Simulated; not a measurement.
Clean, relaxed (100) surface of ZrS, space group Fm-3m (No. 225) (top face towards +c; atoms held fixed, by place in the list: 1, 2, 3, 4, 5, 6, 7, 8):

```
CELL_PARAMETERS angstrom
7.39424 0.00000 0.00000
0.00000 7.39424 0.00000
0.00000 0.00000 22.22852
ATOMIC_POSITIONS crystal
Zr 0.25000 0.25000 0.38239
Zr 0.25000 0.75000 0.38239
Zr 0.75000 0.25000 0.38239
Zr 0.75000 0.75000 0.38239
S 0.50000 0.50000 0.38239
S 0.50000 0.00000 0.38239
S 0.00000 0.50000 0.38239
S 0.00000 0.00000 0.38239
Zr 0.50000 0.50000 0.50050
Zr 0.50000 0.00000 0.50050
Zr 0.00000 0.50000 0.50050
Zr 0.00000 0.00000 0.50050
S 0.75000 0.75000 0.49364
S 0.75000 0.25000 0.49364
S 0.25000 0.75000 0.49364
S 0.25000 0.25000 0.49364
Zr 0.75000 0.75000 0.60292
Zr 0.75000 0.25000 0.60292
Zr 0.25000 0.75000 0.60292
Zr 0.25000 0.25000 0.60292
S 0.00000 0.00000 0.62710
S 0.00000 0.50000 0.62710
S 0.50000 0.00000 0.62710
S 0.50000 0.50000 0.62710
```

These are results of DFT PBE, scalar-relativistic, plane waves, PAW, not measurements. Settings: cutoff 420 eV, Γ-centred mesh 4×4×1 on the computed 24-atom cell, Gaussian smearing of 0.10 eV; no spin polarisation. A dipole correction removes the field between periodic images along c.

CO is adsorbed on the top face, one adsorbate per 54.7 Å², and relaxed from 2 starting sites (fractions of a and b). The adsorption energy is E(slab + adsorbate) − E(slab) − E(free adsorbate, spin-polarised where open-shell). Heights count from the highest slab atom after relaxation. Δφ is the top face's. Δp counts per cell along +c. Bonded neighbours lie within 1.25 times the sum of covalent radii (1.35 for H) and, on that scale, within 12 % of the closest. With the adsorbate the cell is lengthened along c to keep the vacuum.

| start | ends at | E_ads (eV) | height (Å) | shortest contact | Δφ (eV) | Δp (e·Å) | whole? |
| --- | --- | --- | --- | --- | --- | --- | --- |
| top (S) at (0.50, 0.50) | (0.50, 0.50), 0 bonded neighbours, largest slab move 0.6 Å | -0.30 | 4.76 | C–S 4.76 Å | +0.12 | -0.065 | yes |
| hollow (S-S) at (0.50, 0.25) | (0.50, 0.25), 2 bonded neighbours (Zr) | -0.27 | 1.61 | C–Zr 2.55 Å | +0.84 | -0.291 | yes |

Among the sites tried, the lowest end comes from the top (S) at (0.50, 0.50) start; other sites may lie lower.

Each end is the local minimum or symmetric point that its start leads to. The slab is only 5.2 Å thick, so the energies aren't converged with thickness.

For at least one of the starts the bottom face's work function also shifts by over 0.1 eV: the slab is too thin to screen the adsorbate, so the work functions aren't converged with thickness.

Wall time of the runs, where recorded: PBE cell relaxation (2 atoms), 16 s on one thread; PBE relaxation (4 runs, 2 to 26 atoms), 27 s to 17 min each on 1 to 4 threads. They ran on Arm Neoverse V1 or Arm Neoverse V2 (where recorded). Launch command of the longest: `dft run input.yaml --threads 4 --pin off --max-ram 10240MiB --backend cpu --events-out ev --progress --plain --runs-dir out`. This isn't a like-for-like benchmark. Some hosts were shared, and the program was a development build.
